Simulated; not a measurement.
# VO2 (C2/m): further runs, part 2 of 2

### 4 Relaxation of cell and atoms, PBE+D3(BJ), collinear spin, ferromagnetic start

File input.yaml:

```yaml
crystal:
  lattice:
    - [2.512075, -1.533597, 0.0]
    - [2.512075, 1.533597, 0.0]
    - [-1.552908, 0.0, 4.803229]
  atoms:
    - { symbol: V, position: [0.0, 0.0, 0.0], spin: 2.0 }
    - { symbol: O, position: [0.261671, 0.261671, 0.79892] }
    - { symbol: O, position: [0.738329, 0.738329, 0.20108] }
hamiltonian:
  xc: pbe
  pseudopotentials: { kind: paw }
  dispersion: d3bj
magnetization:
  spin_polarized: true
kpoints:
  mp_grid: { grid: [10, 10, 6] }
scf:
  occupations: { method: fermi_dirac, width: 0.05 }
output:
  forces: true
  stress: true
  write_density: true
  write_potential: true
  elf: true
  volumetric_format: npy
relax:
  f_tol: 0.01
  max_steps: 40
  cell: { stress_tol: 0.05 }
```

Potentials or basis: built-in PAW.

Started as:

```sh
> dft run input.yaml --threads 2 --pin off --max-ram 5632MiB --backend cpu --events-out ev --progress --plain --runs-dir out
```

Standard output:

```text
Warning: RAYON_NUM_THREADS=2 ignored (pool sized by the plan → 2); use --threads N
Engine: dft, x86_64-unknown-linux-gnu
Pseudopotentials: kind: paw
Pseudopotential: V, paw, valence charge 13, recommended cutoff 420 eV (normal), V.paw
Pseudopotential: O, paw, valence charge 6, recommended cutoff 420 eV (normal), O.paw
Functional definition: PBE
  parameter kappa = 0.804
  parameter beta = 0.06672455060314922
  exchange = pbe_x(kappa = kappa, mu = beta*pi^2/3)
  correlation = pbe_c(beta = beta)
Crystal: 3 atoms, lattice volume = 37.009 Å³
Basis set: ecut = 420 eV, 715 PW (Γ), exchange–correlation on 40×40×72 points (8 copies of the dense FFT grid, shifted against one another)
Bands: 18, of which v1, the nominal top of the filled ones, is band 13 counted from 1 (12 counted from 0)
Symmetry: 4 space group operations
Space group: C2/m (ITA 12), of the structure as read, at distance tolerance 3.3e-5 Å
Magnetic group: BNS 12.58 (UNI 65), of the structure as read, at distance tolerance 3.3e-5 Å
k-points: 172 of 600
Non-local potential: V, projectors of the file, l = 0: 3, l = 1: 2, l = 2: 3, l = 3: 1
Non-local potential: O, projectors of the file, l = 0: 2, l = 1: 2, l = 2: 1
PAW form: soft (Blöchl's): semilocal exchange-correlation on the pseudo side does not see the compensation charge
PAW one-centre angular grid: V, 590 points (default); XC on 64 Gauss nodes
PAW one-centre angular grid: O, 110 points (default); XC on 64 Gauss nodes
Initial density: superposition of atomic densities (chi_scale 0.1, normalization cell, long waves kept (reshape's long-wave potential 0.08 eV rms))
Starting moments: Σ|m| = 2 μB on 1 of 3 sites
Initial wavefunctions: pseudopotential atomic-orbital guess
Functional: x = pbe(κ = 0.804, μ = 0.2195149727645171), c = pbe(β = 0.06672455060314922)
SCF iter   1: F=—  HF=-4049.455522 eV  |F-HF|=—  |Δ(HF+E_count)|=         —  Δρ=4.53e-2 (↑3.22e-2 ↓4.53e-2)  dr2=1.37e0  dr2_m=3.05e-1  M=1.000 μB ∫|m|=1.637 μB  β_m=0.30  ethr=3.10e-3  ⟨swp⟩=5.9  Hψ=27748  notcnv=0
Mixer restart at iter 1: flushing history
preconditioner: auto → none  [metal: Δε(μ)=0.002 eV  Ē_g=11.066 eV  σ=0.050 eV  W_gap=0.01  n_scr=8 (ndim 8)  ℏωp=25.2 eV  f_vac=0.083  D(μ)=2.82/eV (n_scr^D=28)  sad-step TF]
SCF iter   2: F=—  HF=-4049.427337 eV  |F-HF|=—  |Δ(HF+E_count)|=   2.82e-2  Δρ=3.46e-2 (↑2.47e-2 ↓3.46e-2)  dr2=1.05e0  dr2_m=1.66e-1  M=1.000 μB ∫|m|=1.587 μB  β_m=0.56  ethr=3.10e-3  ⟨swp⟩=1.3  Hψ=9037  notcnv=0
SCF iter   3: F=—  HF=-4049.442892 eV  |F-HF|=—  |Δ(HF+E_count)|=   1.56e-2  Δρ=3.25e-2 (↑3.25e-2 ↓1.51e-2)  dr2=8.34e-1  dr2_m=3.14e-2  M=1.000 μB ∫|m|=1.309 μB  β_m=0.49  ethr=3.10e-3  ⟨swp⟩=2.9  Hψ=13447  notcnv=0  defer=172
[... 191 lines left out ...]
Absolute magnetization: 1.0884 μB (∫|ρ↑−ρ↓|, with the PAW one-centre terms)
Spin contamination: 0.0117 ħ² per cell (⟨S²⟩ above its minimum at these occupations)
Per-site moments (μB) at R_I (Å): [(0.7806240504559105, 0.7976958103828408), (-0.011100339532272175, 0.7976958103828412), (-0.01110033953227229, 0.7976958103828408)]
Free energy (F): -4049.531785 eV
Harris-Foulkes:  -4049.531785 eV  (|F-HF|=5.91e-12)
Internal energy: -4049.517740 eV  (E = F + TS)
E sigma→0 (E₀):  -4049.524763 eV
Entropy (-TS):   -0.014045 eV (-4.682 meV/atom)
Fermi energy:    9.374753 eV
--- Per-component energies (eV) ---
  E_band       = -263.980565
  E_kinetic    = 685.413093
  E_local      = -2248.690716  (includes V_loc(G=0)·N_el)
  E_nonlocal   = 46.234103
  E_hartree    = 935.336894
  E_xc         = -277.981149
  E_vxc        = -353.615276  (∫ρ·V_xc dr)
  E_paw        = -1425.731136  (= ΣΔE_a)
  E_vpaw       = -264.000684  (= ΣTr[D̂ρ^β])
  E_aug_tail   = 0.005203  (compensation charges beyond the density's cutoff)
  E_ewald      = -1763.467286
  E_disp       = -0.636747  (pairwise vdW)
  E_smearing   = -0.014045  (= −TS)
  E_closure    = 0.000000  (closes the sum)
  Σ components = -4049.531785   (vs F -4049.531785, Δ=0.00e0)
--- Forces (eV/Å), atoms counted from 1 ---
  atom   1  V      0.00000000     0.00000000    -0.00000000
  atom   2  O     -0.00007996    -0.00000000     0.00161318
  atom   3  O      0.00007996     0.00000000    -0.00161318
  max |Σ_I F_I| component: 1.36e-20 eV/Å
--- Stress (GPa, compression-positive) ---
       -0.017985       0.000000      -0.005721
        0.000000      -0.020670       0.000000
       -0.005721       0.000000      -0.041848
  P = ⅓ Tr σ = -0.0268 GPa (-0.268 kbar)
--- Band table (eV; the first three rows and the last of 344) ---
  k-point 0 ↑: bands = ["-56.7568", "-30.4948", "-30.4254", "-30.4254", "-10.7237", "-8.6585", "2.4803", "3.3668", "3.3671", "7.1245", "7.1251", "7.3193", "8.6598", "8.6599", "10.4417", "13.1825", "13.1833", "15.8247"]
  k-point 1 ↑: bands = ["-56.7568", "-30.4951", "-30.4254", "-30.4254", "-10.6819", "-8.7231", "2.6813", "3.3749", "3.3751", "6.9692", "7.1053", "7.1055", "8.6630", "8.6630", "10.4708", "13.1899", "13.1905", "16.1854"]
  k-point 2 ↑: bands = ["-56.7568", "-30.4957", "-30.4254", "-30.4254", "-10.5898", "-8.8598", "3.1785", "3.3909", "3.3909", "6.2197", "7.0669", "7.0673", "8.6687", "8.6687", "10.4991", "13.2045", "13.2045", "17.0873"]
  k-point 171 ↓: bands = ["-55.6636", "-30.0035", "-29.6187", "-29.1551", "-9.5653", "-8.8515", "2.5905", "4.2393", "4.4281", "4.7927", "6.0585", "6.2285", "10.1458", "10.7036", "11.0966", "13.2898", "13.6241", "20.4599"]
--- Relaxed structure (11 steps of the walk, 11 accepted, 3 SCFs on fresh bases) ---
  F+E_penalty+E_count = -4049.53178530 eV   max|allowed force component| = 1.613e-3 eV/Å   (the final SCF, on the basis selected at the relaxed cell)
  cell:  # Å, volume = 32.4192 Å³
    - [2.485625218847094, -1.4352355658490088, -0.03126249483925734]
    - [2.485625218847094, 1.4352355658490088, -0.03126249483925734]
    - [-1.5963329953021603, 0.0, 4.563811821151013]
  atoms:
    - { symbol: V, position: [3.3835190833143993e-19, 3.3835190833143993e-19, 7.223155406401848e-19] }
    - { symbol: O, position: [0.2603642907772233, 0.2603642907772233, 0.7806323523529637] }
    - { symbol: O, position: [0.739635709222777, 0.739635709222777, 0.21936764764703642] }
```

rho_z.tsv:

```text
# z_ang	rho[e/angstrom^3]	rho_spin[e/angstrom^3]
# format = dft-planar-average/11
# lattice	2.485625219	-1.435235566	-0.031262495
# lattice	2.485625219	1.435235566	-0.031262495
# lattice	-1.596332995	0.000000000	4.563811821
# sites	3
# site	23	0.000000000	0.000000000	0.000000000
# site	8	0.048186913	0.000000000	3.546379883
# site	8	3.326730529	0.000000000	0.954906948
0.000000	1.891391e0	1.320327e-1
0.134304	1.796708e0	1.229365e-1
0.268608	1.553276e0	1.019859e-1
0.402912	1.264838e0	8.001609e-2
0.537216	1.049336e0	6.127687e-2
0.671520	9.691916e-1	4.399864e-2
[... 28 lines left out ...]
4.566333	1.553276e0	1.019859e-1
4.700637	1.796708e0	1.229365e-1
```

It took 3.8 min on 2 threads of Intel Xeon at 2.50GHz (Skylake/Cascade Lake), shared host; peak memory 0.51 GiB.

What came out:

```yaml
Free_energy: -4049.5318 eV
Relaxed_volume: 10.81 Å³/atom
Relaxed_cell: a = 2.870 Å, b = 2.870 Å, c = 4.835 Å, α = 107.23°, β = 107.23°, γ = 60.00°
Space_group_after_relaxing_to_0.05_Å: R-3m (No. 166)
Energy_gained_by_relaxing: 50.4 meV/atom
Ionic_steps: 14
Pressure_after_relaxing: 0.0 GPa
Band_gap_on_the_k_mesh: none (metal or under the smearing width)
Net_moment: 1.00 μB per cell
Absolute_moment: 1.09 μB per cell
Site_moments: V +0.78; O -0.01 μB
```

The path:
```
step  energy change (eV)  largest force (eV/Å)  volume (Å³)
   1              0.0000                0.5014        37.01
   2             -0.0988                0.3748        34.14
   3             -0.1480                0.3369        31.62
   4             -0.1571                0.1953        32.66
   5             -0.1603                0.0085        32.78
   6             -0.1598                0.0059        32.93
   7             -0.1598                0.0023        32.92
   8             -0.1599                0.0001        32.90
   9             -0.1503                0.0006        32.90
  10             -0.1531                0.0092        32.49
  11             -0.1531                0.0007        32.50
  12             -0.1513                0.0005        32.50
  13             -0.1517                0.0017        32.42
  14             -0.1513                0.0016        32.42
```

Final structure:
```
CELL_PARAMETERS angstrom
2.48563 -1.43524 -0.03126
2.48563 1.43524 -0.03126
-1.59633 0.00000 4.56381
ATOMIC_POSITIONS crystal
V 0.00000 0.00000 0.00000
O 0.26036 0.26036 0.78063
O 0.73964 0.73964 0.21937
```

Caveat: the plane-wave basis is chosen anew once the cell has moved, so the energies of steps on either side of that aren't comparable; the pressure holds a Pulay correction of +0.8 GPa for the finite cutoff; semilocal functionals often make such compounds metallic where correlation or magnetic order opens a gap, which also shifts bond lengths; pairwise dispersion overbinds metals, which lowers pressure and volume. With open d or f shells a metallic result of PBE can be an artefact of self-interaction; +U or a hybrid may open a gap.

### 5 Relaxation of cell and atoms, RPBE+D4, collinear spin, ferromagnetic start

input.yaml: that of step 4 with these lines changed.

```diff
@@ -10,5 +10,5 @@
 hamiltonian:
-  xc: pbe
+  xc: rpbe
   pseudopotentials: { kind: paw }
-  dispersion: d3bj
+  dispersion: d4
 magnetization:
```

Started as:

```sh
> dft run input.yaml --threads 2 --pin off --max-ram 5632MiB --backend cpu --events-out ev --progress --plain --runs-dir out
```

Wall time 3.2 min (2 threads of Intel Xeon at 2.50GHz (Skylake/Cascade Lake), shared host); peak memory 0.51 GiB.

It converged, with:

```
Free energy                            : -4058.0622 eV
Relaxed volume                         : 10.75 Å³/atom
Relaxed cell                           : a = 2.877 Å, b = 2.877 Å, c = 4.796 Å, α = 107.44°, β = 107.44°, γ = 60.00°
Space group after relaxing (to 0.05 Å) : R-3m (No. 166)
Energy gained by relaxing              : 44.8 meV/atom
Ionic steps                            : 14
Pressure after relaxing                : 0.0 GPa
Band gap on the k mesh                 : none (metal or under the smearing width)
Net moment                             : 1.00 μB per cell
Absolute moment                        : 1.12 μB per cell
Site moments                           : V +0.80; O -0.02 μB
```

The path:
| step | energy change (eV) | largest force (eV/Å) | volume (Å³) |
| --- | --- | --- | --- |
| 1 | 0.0000 | 0.4367 | 37.01 |
| 2 | -0.0818 | 0.3404 | 34.31 |
| 3 | -0.1279 | 0.3392 | 31.43 |
| 4 | -0.1380 | 0.2097 | 32.47 |
| 5 | -0.1424 | 0.0230 | 32.51 |
| 6 | -0.1418 | 0.0100 | 32.75 |
| 7 | -0.1420 | 0.0015 | 32.72 |
| 8 | -0.1421 | 0.0006 | 32.70 |
| 9 | -0.1334 | 0.0014 | 32.70 |
| 10 | -0.1359 | 0.0020 | 32.27 |
| 11 | -0.1358 | 0.0005 | 32.31 |
| 12 | -0.1342 | 0.0004 | 32.31 |
| 13 | -0.1345 | 0.0007 | 32.25 |
| 14 | -0.1343 | 0.0007 | 32.25 |

Final structure:
```cif
data_structure
_symmetry_space_group_name_H-M 'P 1'
_symmetry_Int_Tables_number 1
_cell_length_a 2.8771
_cell_length_b 2.8771
_cell_length_c 4.7956
_cell_angle_alpha 107.440
_cell_angle_beta 107.440
_cell_angle_gamma 60.001
_cell_volume 32.25
loop_
_atom_site_label
_atom_site_type_symbol
_atom_site_fract_x
_atom_site_fract_y
_atom_site_fract_z
_atom_site_occupancy
V1 V 0.00000 0.00000 0.00000 1
O1 O 0.25976 0.25976 0.77909 1
O2 O 0.74024 0.74024 0.22091 1
```

Levels at points of the mesh, in eV from the Fermi level:
Spin up:
| k point | band 9 | band 10 | band 11 | band 12 | band 13 | band 14 | band 15 | band 16 | band 17 | band 18 |
| --- | --- | --- | --- | --- | --- | --- | --- | --- | --- | --- |
| (0.00, 0.00, 0.00) | -6.00 | -2.23 | -2.23 | -1.99 | -0.71 | -0.71 | 1.06 | 3.81 | 3.81 | 6.66 |
| (0.00, 0.00, -0.50) | -5.79 | -3.55 | -2.32 | -2.32 | -0.70 | -0.70 | 1.10 | 3.84 | 3.84 | 8.89 |
| (0.00, -0.50, 0.00) | -4.96 | -4.77 | -3.31 | -3.16 | -0.24 | 0.23 | 0.63 | 3.39 | 3.75 | 11.16 |
| (0.00, -0.50, -0.50) | -5.20 | -3.98 | -3.47 | -2.79 | -0.57 | 0.23 | 0.60 | 3.56 | 3.86 | 10.35 |
| (-0.50, -0.50, 0.00) | -5.20 | -3.98 | -3.47 | -2.79 | -0.57 | 0.23 | 0.60 | 3.56 | 3.86 | 10.35 |
| (-0.50, -0.50, -0.50) | -4.96 | -4.77 | -3.31 | -3.16 | -0.24 | 0.23 | 0.63 | 3.39 | 3.75 | 11.16 |
Spin down:
```tsv
k point	band 8	band 9	band 10	band 11	band 12	band 13	band 14	band 15	band 16	band 17
(0.00, 0.00, 0.00)	-5.81	-5.81	-2.28	-2.28	-1.99	0.46	0.46	2.26	4.19	4.20
(0.00, 0.00, -0.50)	-5.77	-5.46	-3.56	-2.37	-2.37	0.47	0.47	2.24	4.22	4.22
(0.00, -0.50, 0.00)	-5.12	-4.90	-4.55	-3.32	-3.14	0.87	1.37	1.76	3.91	4.25
(0.00, -0.50, -0.50)	-5.26	-5.00	-3.76	-3.49	-2.79	0.52	1.37	1.79	4.05	4.34
(-0.50, -0.50, 0.00)	-5.25	-5.00	-3.76	-3.49	-2.79	0.52	1.37	1.79	4.05	4.34
(-0.50, -0.50, -0.50)	-5.12	-4.90	-4.55	-3.32	-3.14	0.87	1.37	1.76	3.91	4.25
```

Caveat: the plane-wave basis is chosen anew once the cell has moved, so the energies of steps on either side of that aren't comparable; the pressure holds a Pulay correction of +0.7 GPa for the finite cutoff; semilocal functionals often make such compounds metallic where correlation or magnetic order opens a gap, which also shifts bond lengths; pairwise dispersion overbinds metals, which lowers pressure and volume; the PAW data sets come from PBE, with cores solved anew for the run's functional, which leaves a small shift of forces and pressure. With open d or f shells a metallic result of RPBE can be an artefact of self-interaction; +U or a hybrid may open a gap.

### 6 Single point, PBE, collinear spin, ferromagnetic start

File input.yaml:

```yaml
crystal:
  lattice:
    - [2.512075, -1.533597, 0.0]
    - [2.512075, 1.533597, 0.0]
    - [-1.552908, 0.0, 4.803229]
  atoms:
    - { symbol: V, position: [0.0, 0.0, 0.0], spin: 2.0 }
    - { symbol: O, position: [0.261671, 0.261671, 0.79892] }
    - { symbol: O, position: [0.738329, 0.738329, 0.20108] }
hamiltonian:
  xc: pbe
  pseudopotentials: { kind: paw }
magnetization:
  spin_polarized: true
kpoints:
  mp_grid: { grid: [10, 10, 6] }
scf:
  occupations: { method: gaussian, width: 0.012 }
output:
  forces: true
  stress: true
  eigenvalues: true
```

Potentials or basis: built-in PAW.

Started as:

```sh
> dft run input.yaml --threads 2 --pin off --max-ram 5632MiB --backend cpu --events-out ev --progress --plain --runs-dir out
```

Run time: 19 s. Hardware: 2 threads of Intel Xeon at 2.50GHz (Skylake/Cascade Lake), shared host; peak memory 0.48 GiB.

It converged, with:

* Free energy: -4048.8221 eV
* Pressure: -7.3 GPa
* Largest force: 0.515 eV/Å
* Band gap on the k mesh: none (metal or under the smearing width)
* Net moment: 1.00 μB per cell
* Absolute moment: 1.19 μB per cell
* Site moments: V +0.82; O -0.04 μB

Forces on the atoms (eV/Å):
```
V    0.000  0.000  0.000
O    0.160  0.000  0.490
O   -0.160  0.000 -0.490
```

Stress tensor (GPa, compression positive):
```
 -8.01   0.00  -1.27
  0.00 -10.59   0.00
 -1.27   0.00  -3.17
```

Levels at points of the mesh, in eV from the Fermi level:
Spin up:
```csv
k point,band 11,band 12,band 13,band 14,band 15,band 16
"(0.00, 0.00, 0.00)",-2.08,-1.98,-0.66,-0.51,1.10,3.54
"(0.00, 0.00, -0.50)",-2.21,-2.12,-0.66,-0.50,1.12,3.56
"(0.00, -0.50, 0.00)",-3.15,-2.71,-0.22,0.19,0.54,2.89
"(0.00, -0.50, -0.50)",-3.23,-2.48,-0.28,0.10,0.52,2.97
"(-0.50, -0.50, 0.00)",-3.61,-2.60,-0.61,0.29,0.61,3.36
"(-0.50, -0.50, -0.50)",-3.53,-2.83,-0.44,0.28,0.62,3.21
```
Spin down:
```
              k point  band 9  band 10  band 11  band 12  band 13  band 14  band 15  band 16
   (0.00, 0.00, 0.00)   -5.54    -2.25    -2.15    -2.04     0.36     0.70     2.32     3.88
  (0.00, 0.00, -0.50)   -5.20    -3.08    -2.29    -2.18     0.37     0.72     2.27     3.89
  (0.00, -0.50, 0.00)   -4.74    -3.93    -3.19    -2.77     0.91     1.33     1.74     3.33
 (0.00, -0.50, -0.50)   -4.78    -3.45    -3.26    -2.54     0.72     1.33     1.76     3.39
 (-0.50, -0.50, 0.00)   -4.60    -3.64    -3.54    -2.64     0.91     1.17     1.50     3.88
(-0.50, -0.50, -0.50)   -4.43    -3.94    -3.56    -2.87     1.04     1.17     1.53     3.80
```

Caveat: the pressure holds a Pulay correction of +0.7 GPa for the finite cutoff; semilocal functionals often make such compounds metallic where correlation or magnetic order opens a gap, which also shifts bond lengths.

### 7 The runs side by side

| task | level | cell | smearing | gap on the mesh (eV) | pressure (GPa) | moment (μB) | relaxed volume (Å³/atom) |
| --- | --- | --- | --- | --- | --- | --- | --- |
| relaxation of cell and atoms | RPBE+D3(BJ) | relaxed | fermi-dirac 0.05 eV | none | 0.0 | 1.00 | 10.10 |
| relaxation of cell and atoms | RPBE | relaxed | fermi-dirac 0.05 eV | none | 0.0 | 1.00 | 14.18 |
| relaxation of cell and atoms | PBE+D3(BJ) | relaxed | fermi-dirac 0.05 eV | none | 0.0 | 1.00 | 10.81 |
| relaxation of cell and atoms | RPBE+D4 | relaxed | fermi-dirac 0.05 eV | none | 0.0 | 1.00 | 10.75 |
| single point | PBE | as given | gaussian 0.012 eV | none | -7.3 | 1.00 | - |

Alike in all rows: potentials or basis built-in PAW; spin collinear, ferromagnetic start; k mesh 10 × 10 × 6; cutoff (eV) 420.

Caveats: semilocal functionals often make such compounds metallic where correlation or magnetic order opens a gap, which also shifts bond lengths; the plane-wave basis is chosen anew once the cell has moved, so the energies of steps on either side of that aren't comparable (some runs); pairwise dispersion overbinds metals, which lowers pressure and volume (some runs); the PAW data sets come from PBE, with cores solved anew for the run's functional, which leaves a small shift of forces and pressure (some runs); the volume moved by over 15 % (some runs).

Total energies depend on the potentials used, so only differences within one code and one set of settings carry meaning.
